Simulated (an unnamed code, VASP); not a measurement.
**SnS2 (Berndtite-2T), level by level in two programs**

```
CELL_PARAMETERS angstrom
3.71037 0.00000 0.00000
-1.85519 3.21328 0.00000
0.00000 0.00000 5.98309
ATOMIC_POSITIONS crystal
Sn 0.00000 0.00000 0.00000
S 0.66667 0.33333 0.75000
S 0.33333 0.66667 0.25000
```

Change from the starting cell: volume scaled by 1.06.

Single points on this cell with VASP 6.6.1 and the unnamed code. Each row is one pair of runs. Alike in all rows: spin: off; k mesh: 8 × 8 × 5; smearing: fermi-dirac, width 0.05 eV; VASP's potentials, cutoff: VASP PAW PBE potentials, release 64 (Sn_d, S), 520 eV.

```csv
level,"unnamed code's potentials, cutoff","gap on the k mesh at the Fermi level (eV), VASP","gap on the k mesh at the Fermi level (eV), the unnamed code","least direct gap on the mesh (eV), VASP","least direct gap on the mesh (eV), the unnamed code","pressure (GPa), VASP","pressure (GPa), the unnamed code"
PBE,"unnamed-code PAW earlier set, 770 eV",1.34,1.34,1.67,1.64,-0.5,-0.4
PBE,"PseudoDojo stringent (PBE files), 1388 eV",1.34,1.33,1.67,1.63,-0.5,-0.3
PBE,"unnamed-code PAW, 420 eV",1.34,1.33,1.67,1.64,-0.5,-0.4
PBE,"unnamed-code NC with PseudoDojo standard (PBE files), 980 eV",1.34,1.33,1.67,1.64,-0.5,-0.4
PBEsol,"unnamed-code PAW, 420 eV",1.26,1.25,1.57,1.54,-3.3,-3.2
```

Gap on the k mesh at the fermi level (eV): the two programs differ by at most 0.017; least direct gap on the mesh (eV): the two programs differ by at most 0.035; pressure (GPa): the two programs differ by at most 0.17.

Caveats: spin-orbit coupling is left out, which moves the levels of the heavy elements (some rows); this functional lacks dispersion, which binds the layers, so the pressure and a relaxed spacing across them are unreliable (some rows); an odd mesh through Γ misses points on the zone boundary, where band edges often lie (VASP); the PAW data sets were made with another functional, which shifts forces and pressure a little (VASP); odd divisions of the mesh miss points on the zone boundary, where band edges often lie, so the gap on the mesh can be too wide (unnamed code); the PAW data sets come from PBE, with cores solved anew for the run's functional, which leaves a small shift of forces and pressure (unnamed code).

Wall times: PBEsol single point in the unnamed code, 3.7 s on one thread; PBE single point in the unnamed code (4 runs), 2.5 to 6.3 s each on 1 to 2 threads. They ran on various Intel Xeon processors. Each time covers all that its run computed. The hosts were shared with other jobs. The unnamed code was a development build.
